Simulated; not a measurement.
Theory: DFT PBE, scalar-relativistic, plane waves, PAW.

Plane waves to 420 eV, a k mesh through Γ of 10×10×10 on the computed 4-atom cell and Gaussian smearing (0.10 eV); no spin polarisation.

Structure with the computed forces (eV/Å) in the last three columns:

```xyz
4
Lattice="-0.0076 3.5780 3.5743 3.5795 -0.0172 3.5838 3.5901 3.5981 -0.0278" Properties=species:S:1:pos:R:3:forces:R:3 pbc="T T T" pressure_GPa=6.28
Na    3.4952    3.6724    3.5718    0.3390   -0.3690   -0.1350
Na    5.3898    5.3111    5.3754   -0.0860    0.2180   -0.0630
Tl   -0.0003    0.0470    0.0173    0.0950   -0.4020   -0.1320
Tl    1.8582    1.7079    1.7310   -0.3480    0.5540    0.3300
```

Stress tensor (GPa, compression positive):

```
 6.34 -0.19  0.08
-0.19  6.07  0.50
 0.08  0.50  6.44
```

Spin–orbit coupling is left out, which can shift energies with elements as heavy as these.

The PBE single point behind this (4 atoms in its input) took 79 s (wall time) on one thread (processor not recorded). The program was a development build.
